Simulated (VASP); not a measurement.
# Li3Hg (Fm-3m) in VASP: further runs, part 2 of 2

VASP 6.6.1.

### 3 Single point, LDA

This run uses another cell than the first one, of 17.30 Å³/atom, 0.970 times its volume.

INCAR reads:

```
PREC     = Accurate       # precision mode
ENCUT    = 520            # plane-wave cutoff, eV
EDIFF    = 1E-7           # SCF threshold, eV
ISMEAR   = 0              # smearing method
SIGMA    = 0.15           # smearing width, eV
LREAL    = False          # projectors in reciprocal space
LASPH    = True           # aspherical terms in the spheres
NELM     = 100            # most SCF steps
ALGO     = Normal         # electronic algorithm
ISIF     = 2              # what is computed and relaxed
LWAVE    = False          # write WAVECAR
LCHARG   = False          # write CHGCAR
GGA      = CA             # functional
NBANDS   = 18             # bands
```

KPOINTS reads:

```
Automatic mesh
0
Gamma
  6 6 6
```

POSCAR reads:

```
Li3Hg
1.0
    0.0000000000      3.2584825581      3.2584825581
    3.2584825581      0.0000000000      3.2584825581
    3.2584825581      3.2584825581      0.0000000000
Li Hg
3 1
Direct
    0.2500000000      0.2500000000      0.2500000000
    0.7500000000      0.7500000000      0.7500000000
    0.5000000000      0.5000000000      0.5000000000
    0.0000000000      0.0000000000      0.0000000000
```

Potentials or basis: VASP PAW LDA potentials, release 64 (Li_sv, Hg).

Started as:

```sh
$ cat potpaw_LDA.64/Li_sv/POTCAR potpaw_LDA.64/Hg/POTCAR > POTCAR
$ mpirun -np 1 vasp_std > vasp.out
```

OUTCAR:

```text
PREC = Accurate
   ENCUT = 520
   EDIFF = 1E-7
   ISMEAR = 0
   LREAL = False
   LASPH = True
   NELM = 100
   ISIF = 2
   GGA = CA

 ion  position               nearest neighbor table
   1  0.250  0.250  0.250-   4 2.82   4 2.82   4 2.82   4 2.82
   2  0.750  0.750  0.750-   4 2.82   4 2.82   4 2.82   4 2.82
   3  0.500  0.500  0.500-
   4  0.000  0.000  0.000-   1 2.82   2 2.82   2 2.82   2 2.82   2 2.82   1 2.82   1 2.82   1 2.82

  LATTYP: Found a face centered cubic cell.
 ALAT       =     6.5169651162

  Lattice vectors:

 A1 = (   0.0000000000,   3.2584825581,   3.2584825581)
 A2 = (   3.2584825581,   0.0000000000,   3.2584825581)
 A3 = (   3.2584825581,   3.2584825581,   0.0000000000)

Analysis of symmetry for initial positions (statically):
=====================================================================
 Subroutine PRICEL returns:
 Original cell was already a primitive cell.

 Routine SETGRP: Setting up the symmetry group for a
 face centered cubic supercell.

 Subroutine GETGRP returns: Found 48 space group operations
 (whereof 48 operations were pure point group operations)
 out of a pool of 48 trial point group operations.

The static configuration has the point symmetry O_h .

Analysis of symmetry for dynamics (positions and initial velocities):
=====================================================================
 Subroutine PRICEL returns:
 Original cell was already a primitive cell.

 Routine SETGRP: Setting up the symmetry group for a
 face centered cubic supercell.

 Subroutine GETGRP returns: Found 48 space group operations
 (whereof 48 operations were pure point group operations)
 out of a pool of 48 trial point group operations.

The dynamic configuration has the point symmetry O_h .

 Subroutine INISYM returns: Found 48 space group operations
[... 109 lines left out ...]
   IALGO  =     38    algorithm
   IMIX   =      4    mixing-type and parameters
     AMIX     =   0.40;   BMIX     =  1.00
     AMIX_MAG =   1.60;   BMIX_MAG =  1.00
  volume/ion in A,a.u.               =      17.30       116.74
  Fermi-wavevector in a.u.,A,eV,Ry     =   1.100160  2.079001 16.467840  1.210352
  Thomas-Fermi vector in A             =   2.236567
   LORBIT       =      0    0 simple, 1 ext, 2 COOP (PROOUT), +10 PAW based schemes
   GGA     = CA    functional components
   LHFCALC =     F    Hartree Fock is set to
   AEXX    =    0.0000 exact exchange contribution
   IVDW    =     0    specifies the selected vdW correction
   LEPSILON=     F    determine dielectric tensor
   LRPA    =     F    only Hartree local field effects (RPA)
 non-spin polarized calculation
 Gauss-broadening in eV      SIGMA  =   0.15
  energy-cutoff  :      520.00
  volume of cell :       69.20
 maximum number of plane-waves:      1892
 NGX is ok and might be reduce to    36
   NGX = 17   NGY = 17   NGZ = 17

 number of electron      20.9999993 magnetization

 Free energy of the ion-electron system (eV)
  ---------------------------------------------------
  ext. energy  EPLUGINS =         0.00000000
  ---------------------------------------------------
  free energy    TOTEN  =        -8.47802771 eV

  energy without entropy =       -8.45737474  energy(sigma->0) =       -8.46770122

 E-fermi :   1.9077     XC(G=0):  -9.0020

 val. band max:        1.8962433589   @ k =  -0.1667   0.1667   0.0000
 cond. band min:       1.9233768662   @ k =   0.5000   0.3333   0.0000
 fundamental gap:      0.0271335073
 Fermi energy:         1.9077094116

 k-point     1 :       0.0000    0.0000    0.0000
  band No.  band energies     occupation
      1     -43.6370      2.00000
      2     -43.2245      2.00000
      3     -43.2150      2.00000
      4      -5.3334      2.00000
      5      -5.3334      2.00000
      6      -5.3334      2.00000
[... 313 lines left out ...]
      5      -5.2873      2.00000
      6      -5.1947      2.00000
[... 10 lines left out ...]
     17      11.7475      0.00000
     18      11.9063      0.00000

------------------------ aborting loop because EDIFF is reached ----------------------------------------

  FORCE on cell =-STRESS in cart. coord.  units (eV):
  Direction    XX          YY          ZZ          XY          YZ          ZX
  --------------------------------------------------------------------------------------
  -------------------------------------------------------------------------------------
  Total       -1.0860539     -1.0860539     -1.0860539      0.0000000      0.0000000      0.0000000
  in kB      -25.1469764    -25.1469764    -25.1469764      0.0000000      0.0000000      0.0000000
  external PRESSURE =     -25.1469764 kB  Pullay stress =       0.0000000 kB

 VOLUME and BASIS-vectors are now :
 -----------------------------------------------------------------------------
  energy-cutoff  :      520.00
  volume of cell :       69.20
      direct lattice vectors                 reciprocal lattice vectors
     0.000000000  3.258482558  3.258482558    -0.153445658  0.153445658  0.153445658
     3.258482558  0.000000000  3.258482558     0.153445658 -0.153445658  0.153445658
     3.258482558  3.258482558  0.000000000     0.153445658  0.153445658 -0.153445658

 POSITION                                       TOTAL-FORCE (eV/Angst)
 -----------------------------------------------------------------------------------
      1.62924      1.62924      1.62924        -0.000000     -0.000000      0.000000
      4.88772      4.88772      4.88772         0.000000      0.000000      0.000000
      3.25848      3.25848      3.25848        -0.000000      0.000000     -0.000000
      0.00000      0.00000      0.00000        -0.000000      0.000000     -0.000000
 -----------------------------------------------------------------------------------
    total drift:                               -0.000000      0.000000      0.000000

  FREE ENERGIE OF THE ION-ELECTRON SYSTEM (eV)
  ---------------------------------------------------
  free  energy   TOTEN  =        -8.4780277104 eV

  energy  without entropy=       -8.4573747363  energy(sigma->0) =       -8.46770122
```

Wall time 12 s (1 thread of Intel Xeon Platinum 8488C (Sapphire Rapids), shared host); peak memory 0.17 GiB.

What came out:

```yaml
Free_energy: -8.4780 eV
Band_gap_on_the_k_mesh: none (metal or under the smearing width)
```

Levels at points of the mesh, in eV from the Fermi level:
```tsv
k point	band 8	band 9	band 10	band 11	band 12	band 13
(0.00, 0.00, 0.00)	-7.07	-6.50	3.16	3.16	3.16	4.62
(0.50, 0.00, 0.00)	-7.03	-5.14	-2.37	2.15	2.15	3.51
(0.50, 0.50, 0.00)	-7.00	-4.59	-1.72	-0.36	-0.36	2.51
```

Caveat: the cutoff is under 1.25 times the usual one of these potentials, so pressure, stress and relaxed cells hold a basis-set (Pulay) error. The run has no spin-orbit coupling, so splittings on Hg are missing.
